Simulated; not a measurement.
# Field gradients of MgSb₂O₆ from run to run

Cell of run 1: a structure deposited in the COD, taken as it stands.

```yaml
crystal:
  lattice:
    - [4.63000, 0.00000, 0.00000]
    - [0.00000, 4.63000, 0.00000]
    - [0.00000, 0.00000, 9.21000]
  atoms:
    - { symbol: Mg, position: [0.00000, 0.00000, 0.00000] }
    - { symbol: Mg, position: [0.50000, 0.50000, 0.50000] }
    - { symbol: Sb, position: [0.00000, 0.00000, 0.33000] }
    - { symbol: Sb, position: [0.50000, 0.50000, 0.83000] }
    - { symbol: Sb, position: [0.50000, 0.50000, 0.17000] }
    - { symbol: Sb, position: [0.00000, 0.00000, 0.67000] }
    - { symbol: O, position: [0.30600, 0.30600, 0.00000] }
    - { symbol: O, position: [0.19400, 0.80600, 0.50000] }
    - { symbol: O, position: [0.69400, 0.69400, 0.00000] }
    - { symbol: O, position: [0.80600, 0.19400, 0.50000] }
    - { symbol: O, position: [0.30300, 0.30300, 0.32800] }
    - { symbol: O, position: [0.19700, 0.80300, 0.82800] }
    - { symbol: O, position: [0.69700, 0.69700, 0.32800] }
    - { symbol: O, position: [0.80300, 0.19700, 0.82800] }
    - { symbol: O, position: [0.80300, 0.19700, 0.17200] }
    - { symbol: O, position: [0.69700, 0.69700, 0.67200] }
    - { symbol: O, position: [0.19700, 0.80300, 0.17200] }
    - { symbol: O, position: [0.30300, 0.30300, 0.67200] }
```

Atom numbers follow the list; atoms alike are taken as one site, whose name carries the number of the first.

Relaxed positions (PBE, cell held):

```
CELL_PARAMETERS angstrom
4.63000 0.00000 0.00000
0.00000 4.63000 0.00000
0.00000 0.00000 9.21000
ATOMIC_POSITIONS crystal
Mg 0.00000 0.00000 0.00000
Mg 0.50000 0.50000 0.50000
Sb 0.00000 0.00000 0.33260
Sb 0.50000 0.50000 0.83260
Sb 0.50000 0.50000 0.16740
Sb 0.00000 0.00000 0.66740
O 0.30689 0.30689 0.00000
O 0.19311 0.80689 0.50000
O 0.69311 0.69311 0.00000
O 0.80689 0.19311 0.50000
O 0.30257 0.30257 0.33024
O 0.19743 0.80257 0.83024
O 0.69743 0.69743 0.33024
O 0.80257 0.19743 0.83024
O 0.80257 0.19743 0.16976
O 0.69743 0.69743 0.66976
O 0.19743 0.80257 0.16976
O 0.30257 0.30257 0.66976
```

All runs are DFT with the program (plane waves and PAW, scalar-relativistic unless spin–orbit coupling is named, Γ-centred meshes, Fermi–Dirac smearing where given) in this cell.

Run 1: PBE, atoms as given; 420 eV, 5×5×3 k-points, smearing 0.02 eV.
Run 2: PBE, atoms relaxed; 420 eV, 5×5×3 k-points, smearing 0.02 eV.
Run 3: r2SCAN, at the relaxed atoms; 500 eV, 5×5×3 k-points, smearing 0.02 eV.

```json
{"run": "1", "Mg V_zz (η)": "0.94 (0.56)", "Sb V_zz (η)": "-4.36 (0.23)", "O7 V_zz (η)": "-10.62 (0.87)", "O11 V_zz (η)": "11.34 (0.81)"}
{"run": "2", "Mg V_zz (η)": "0.72 (0.08)", "Sb V_zz (η)": "-3.88 (0.71)", "O7 V_zz (η)": "-10.52 (0.88)", "O11 V_zz (η)": "11.36 (0.83)"}
{"run": "3", "Mg V_zz (η)": "?", "Sb V_zz (η)": "?", "O7 V_zz (η)": "?", "O11 V_zz (η)": "?"}
```

V_zz in 10²¹ V/m².

Q: Estimate the row of run 3.

A: Mg: 0.70 (0.15); Sb: -4.01 (0.69); O7: -10.50 (0.92); O11: 11.38 (0.81). It lies nearest to run 2, from whose tensors on these sites it differs by 0.16 at most (largest principal value of the difference, on O7). Taken one at a time, the positions of the atoms (as given or relaxed) move the tensors on these sites by up to 2.13 (largest principal value of the change, on Sb), the functional (r2SCAN with its higher cutoff) by 0.16 (O7). On Sb V_xx and V_yy change places between runs (or their axes turn by over 50°), so η hides a larger change.

Without spin–orbit coupling (the program notes it for Sb) the gradients can shift by some per cent, and by up to a factor of two, as the program warns. With these PAW files V_zz is typically within 2 to 3 % of all-electron values, but misses above 10 % occur on Sb. In runs 1, 3 the atoms aren't at the calculated equilibrium (largest force 1.4, 0.41 eV/Å). The cell isn't the equilibrium one in runs 1, 2 (calculated pressure 12, 12 GPa), and the entry's cell may itself be off.

Time and hardware: 3 timed runs behind this (inputs of 18 atoms) took 12 to 40 s of wall time each, on one thread of Intel Xeon 6975P-C (Granite Rapids). Launch command: `dft run input.yaml --threads 1 --pin off --max-ram 2560MiB --backend cpu --events-out ev --progress --plain --runs-dir out`. The hosts were shared with other jobs. The program was a development build.
